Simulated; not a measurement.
A run of the program is set up as follows.

Contents of input.yaml:

```yaml
crystal:
  lattice:
    - [4.4334771845, -2.8698963189, 0.0]
    - [4.4334771845, 2.8698963189, 0.0]
    - [-2.1885524425, 0.0, 4.657856567]
  atoms:
    - { symbol: Al, position: [0.742024, 0.927251, 0.418957] }
    - { symbol: Al, position: [0.257976, 0.072749, 0.581043] }
    - { symbol: Al, position: [0.927251, 0.742024, 0.918957] }
    - { symbol: Al, position: [0.072749, 0.257976, 0.081043] }
    - { symbol: O, position: [0.392686, 0.180622, 0.354953] }
    - { symbol: O, position: [0.957358, 0.042642, 0.25] }
    - { symbol: O, position: [0.819378, 0.607314, 0.145047] }
    - { symbol: O, position: [0.607314, 0.819378, 0.645047] }
    - { symbol: O, position: [0.042642, 0.957358, 0.75] }
    - { symbol: O, position: [0.180622, 0.392686, 0.854953] }
hamiltonian:
  xc: pbesol
  pseudopotentials: { kind: paw }
kpoints:
  mp_grid: { grid: [6, 6, 6] }
scf:
  occupations: { method: fermi_dirac, width: 0.05 }
output:
  forces: true
  stress: true
  eigenvalues: true
relax:
  f_tol: 0.01
  max_steps: 40
  cell: { stress_tol: 0.05 }
```

Potentials or basis: built-in PAW.

Run with:

```console
$ dft run input.yaml --threads 4 --pin off --max-ram 11264MiB --backend cpu --events-out ev --progress --plain --runs-dir out
```

(1) Predict the space group after relaxing (to 0.05 Å).

(2) Predict the relaxed volume.

## Answers

(1) C2/c (No. 15).

(2) 11.69 Å³/atom.

Caveat: the pressure holds a Pulay correction of +0.7 GPa for the finite cutoff; the PAW data sets come from PBE, with cores solved anew for the run's functional, which leaves a small shift of forces and pressure.

Timing: the PBEsol cell relaxation behind this (10 atoms in its input) took 42 s of wall time on 4 threads of Arm Neoverse V1, with a peak memory of 0.56 GiB. The host was shared, and the program was a development build.
